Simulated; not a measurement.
# TiB: a sweep of the sphere radii

How much do the results for TiB depend on the sphere radii?

Program: an electronic-structure code. Level of theory: DFT, PBE, all-electron LAPW, scalar-relativistic. These are calculated values, not measurements.

2 further runs of the same task are left out: 2 that didn't finish.

### 1 The structure to begin with

The structure is cubic, space group F-43m (No. 216). The conventional cell has a = 4.202 Å, b = 4.202 Å, c = 4.202 Å, α = 90.00°, β = 90.00°, γ = 90.00°. Ti (site symmetry -43m) is surrounded by 4 B at 1.82 Å. B (site symmetry -43m) has 4 Ti at 1.82 Å as nearest neighbours.

Structure file:

```
CELL_PARAMETERS angstrom
0.00000 2.10100 2.10100
2.10100 0.00000 2.10100
2.10100 2.10100 0.00000
ATOMIC_POSITIONS crystal
Ti 0.75000 0.75000 0.75000
B 0.00000 0.00000 0.00000
```

The cell comes from a crystallographic database entry that wasn't checked; take it as a given geometry, which may be far from equilibrium.

Atoms are numbered in the order of the input: Ti1, B2.

### 2 With all sphere radii typed as 0.655 Å

input.yaml reads:

```yaml
crystal:
  lattice:
    - [0.0, 2.101, 2.101]
    - [2.101, 0.0, 2.101]
    - [2.101, 2.101, 0.0]
  atoms:
    - { symbol: Ti, position: [0.75, 0.75, 0.75] }
    - { symbol: B, position: [0.0, 0.0, 0.0] }
kpoints:
  mp_grid: { grid: [17, 17, 17] }
scf:
  occupations: { method: fermi_dirac, width: 0.03 }
hamiltonian:
  xc: pbe
  pseudopotentials:
    kind: all_electron
    lapw: { basis_error: 0.001, muffin_tin_radii: { Ti: 0.655, B: 0.655 } }
output:
  forces: true
  stress: true
  eigenvalues: true
```

Log, shortened:

```text
LAPW: plane waves up to 16.208 Å⁻¹, error target 1.0e-3 eV per atom; small_component_spin mean_spin; B in spheres of 0.655 Å, 5 of its electrons in bands, Dirac shells []; Ti in spheres of 0.655 Å, 20 of its electrons in bands, Dirac shells []
[...]
Pseudopotentials: kind: all_electron
Pseudopotential: Ti, LAPW, valence charge 20, Koelling and Harmon's equation, gaussian nucleus
Pseudopotential: B, LAPW, valence charge 5, Koelling and Harmon's equation, gaussian nucleus
Functional definition: PBE
[...]
Crystal: 2 atoms, lattice volume = 18.548 Å³
Basis set: ecut = 1000.8914500067522 eV, 1363 PW (Γ), exchange–correlation at level 2
Bands: 17, of which v1, the nominal top of the filled ones, is band 13 counted from 1 (12 counted from 0)
Symmetry: 24 space group operations
Space group: F-43m (ITA 216), of the structure as read, at distance tolerance 2.6e-5 Å
k-points: 165 of 4913 (time reversal used)
[...]
SCF iter   1: F=—  HF=-23906.414208 eV  |F-HF|=—  |Δ(HF+E_count)|=         —  Δρ=1.48e-1  dr2=4.63e0  ethr=1.85e-2  ⟨swp⟩=2.1  Hψ=18537  notcnv=0
[...]
the basis was enlarged: its passes take 197.0 KiB over the memory plan, 1 of 1 planned eigensolver slots
[...]
SCF iter   7: F=-23905.017588 eV  HF=-23905.017588 eV  |F-HF|=1.07e-8  |Δ(HF+E_count)|=   2.46e-8  Δρ=1.14e-5  dr2=1.60e-8  ethr=3.23e-9  ⟨swp⟩=2.9  Hψ=6938  notcnv=0
[...]
SCF converged after 7 iterations
Free energy (F): -23905.017588 eV
[...]
E sigma→0 (E₀):  -23905.016739 eV
Entropy (-TS):   -0.001698 eV (-0.849 meV/atom)
Fermi energy:    15.841288 eV
[...]
--- Forces (eV/Å), atoms counted from 1 ---
  atom   1  Ti     0.00000000    -0.00000000     0.00000000
  atom   2  B     -0.00000000     0.00000000     0.00000000
[...]
--- Stress (GPa, compression-positive) ---
      119.814502      -0.000000      -0.000000
       -0.000000     119.814502      -0.000000
       -0.000000      -0.000000     119.814502
  P = ⅓ Tr σ = 119.8145 GPa (1198.145 kbar)
--- Band table (eV; the first three rows and the last of 165) ---
  k-point 0: bands = ["-512.3940", "-419.6811", "-419.6811", "-419.6811", "-155.2088", "-38.9565", "-15.0974", "-15.0974", "-15.0974", "6.8897", "13.8804", "13.8804", "13.8804", "19.1254", "19.1254", "28.0873", "28.5901"]
[...]
```

It took 2.8 min on 1 thread, shared host.

In short: pressure 119.81 GPa; no gap.

### 3 With all sphere radii typed as 0.764 Å

input.yaml: that of step 2 with these lines changed.

```diff
@@ -16,3 +16,3 @@
     kind: all_electron
-    lapw: { basis_error: 0.001, muffin_tin_radii: { Ti: 0.655, B: 0.655 } }
+    lapw: { basis_error: 0.001, muffin_tin_radii: { Ti: 0.764, B: 0.764 } }
 output:
```

Log, shortened:

```text
LAPW: plane waves up to 13.991 Å⁻¹, error target 1.0e-3 eV per atom; small_component_spin mean_spin; B in spheres of 0.764 Å, 5 of its electrons in bands, Dirac shells []; Ti in spheres of 0.764 Å, 20 of its electrons in bands, Dirac shells []
[...]
[... 4 set-up lines as earlier in the session ...]
[...]
Crystal: 2 atoms, lattice volume = 18.548 Å³
Basis set: ecut = 745.7970655490491 eV, 869 PW (Γ), exchange–correlation at level 2
Bands: 17, of which v1, the nominal top of the filled ones, is band 13 counted from 1 (12 counted from 0)
[... 2 set-up lines as earlier in the session ...]
[...]
SCF iter   7: F=-23905.017644 eV  HF=-23905.017644 eV  |F-HF|=1.17e-8  |Δ(HF+E_count)|=   1.14e-6  Δρ=1.18e-5  dr2=1.23e-8  ethr=1.05e-8  ⟨swp⟩=3.0  Hψ=7457  notcnv=0
[...]
SCF converged after 7 iterations
Free energy (F): -23905.017644 eV
[...]
E sigma→0 (E₀):  -23905.016795 eV
Entropy (-TS):   -0.001698 eV (-0.849 meV/atom)
Fermi energy:    15.841277 eV
[...]
--- Forces (eV/Å), atoms counted from 1 ---
  atom   1  Ti     0.00000000    -0.00000000     0.00000000
  atom   2  B     -0.00000000     0.00000000    -0.00000000
[...]
--- Stress (GPa, compression-positive) ---
      119.814087      -0.000000      -0.000000
       -0.000000     119.814087      -0.000000
       -0.000000      -0.000000     119.814087
  P = ⅓ Tr σ = 119.8141 GPa (1198.141 kbar)
--- Band table (eV; the first three rows and the last of 165) ---
  k-point 0: bands = ["-512.3940", "-419.6811", "-419.6811", "-419.6811", "-155.2090", "-38.9565", "-15.0974", "-15.0974", "-15.0974", "6.8897", "13.8804", "13.8804", "13.8804", "19.1254", "19.1254", "28.0874", "28.5901"]
[...]
```

Wall time 96 s (1 thread, shared host).

Read from it: pressure 119.81 GPa; no gap.

### 4 All runs together

```
                sphere radius (Å)  energy from the first row (meV/atom)  pressure (GPa)  SCF cycles, all passes     time
all sphere radii typed as 0.655 Å                                  0.00          119.81                       7  2.8 min
all sphere radii typed as 0.764 Å                                 -0.03          119.81                       7     96 s
```

Energies are those extrapolated to zero smearing.

### 5 Summary of results

```
                                                                         quantity                                             value
largest change of energy from «all sphere radii typed as 0.655 Å» (zero smearing)  0.0 meV/atom (all sphere radii typed as 0.764 Å)
                                                     pressure, in all runs (LAPW)                                        119.81 GPa
```

Across the runs the energy spans 0.0 meV/atom. A complete basis would give the same answer for any radius, so the spread shows part of the basis error. The pressure spans under 0.01 GPa (LAPW).
